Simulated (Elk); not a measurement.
## Core levels of CuI

```
Cu I
1.0
     4.09020    0.00000    0.00000
     0.00000    4.09020    0.00000
     0.00000    0.00000    6.55146
Cu I
2 2
Direct
  0.50000 0.50000 0.00000
  0.00000 0.00000 0.00000
  0.50000 0.00000 0.25697
  0.00000 0.50000 0.74303
```

Atoms are numbered in the order listed.

Structure from Materials Project entry mp-22863 (possibly hypothetical), not relaxed further.

All numbers below come from Elk 11.2.3 with local patches, DFT, PBE, all-electron APW+lo, Dirac cores, scalar-relativistic bands.

The runs use a Γ-centred 7×7×4 k mesh, Fermi–Dirac smearing of 0.0136 eV, R·Kmax = 8 on the mean sphere radius, lmax = 10, no spin polarisation; no run of a second program bears this one out, and levels, gaps and moments can depend on Elk's basis and start.

Levels are Kohn–Sham eigenvalues in eV below the valence-band top. Cores are solved by the Dirac equation on point nuclei, without Breit or QED terms; the bands are scalar-relativistic. These are initial-state values: measured binding energies are usually larger (except deep s levels of the heaviest atoms), while splittings and shifts carry over better.

Cu1 (sphere radius 2.21 bohr, 27.78 e inside): 1s 8846.0, 2s 1059.21, 2p1/2 927.49, 2p3/2 906.99, 3s 111.59
I3 (sphere radius 2.39 bohr, 50.28 e inside): 1s 32956.4, 2s 5086.3, 2p1/2 4771.7, 2p3/2 4473.0, 3s 1022.86, 3p1/2 892.85, 3p3/2 836.63, 3d3/2 607.67, 3d5/2 595.85, 4s 175.71, 4p1/2 130.35, 4p3/2 119.41

(1) What are the spin–orbit splittings of the core shells of I3?

Shifts from these values (positive: deeper below the valence-band top) under changes of the run:

```tsv
change	Cu1 1s (eV)	Cu1 3s (eV)	I3 1s (eV)	I3 4p3/2 (eV)
volume scaled by 0.96	+0.16	+0.18	+0.09	+0.10
volume scaled by 0.99	+0.04	+0.04	+0.02	+0.02
volume scaled by 1.02	-0.07	-0.08	-0.04	-0.05
volume scaled by 1.06	-0.21	-0.23	-0.12	-0.13
volume scaled by 0.94	+0.24	+0.27	+0.13	+0.15
volume scaled by 0.98	+0.08	+0.09	+0.04	+0.05
volume scaled by 1.01	-0.04	-0.04	-0.02	-0.02
volume scaled by 1.04	-0.14	-0.16	-0.08	-0.09
```

## Answers

(1) 2p 298.7 eV, 3p 56.2 eV, 3d 11.8 eV, 4p 10.9 eV.

Timing: 9 timed runs behind this (inputs of 4 atoms) needed 80 s to 4.4 min of wall time each (median 1.9 min), on one thread of various Arm Neoverse and Intel Xeon processors. Launch command: `OMP_NUM_THREADS=1 elk`. The hosts were shared with other jobs, which can slow a run.
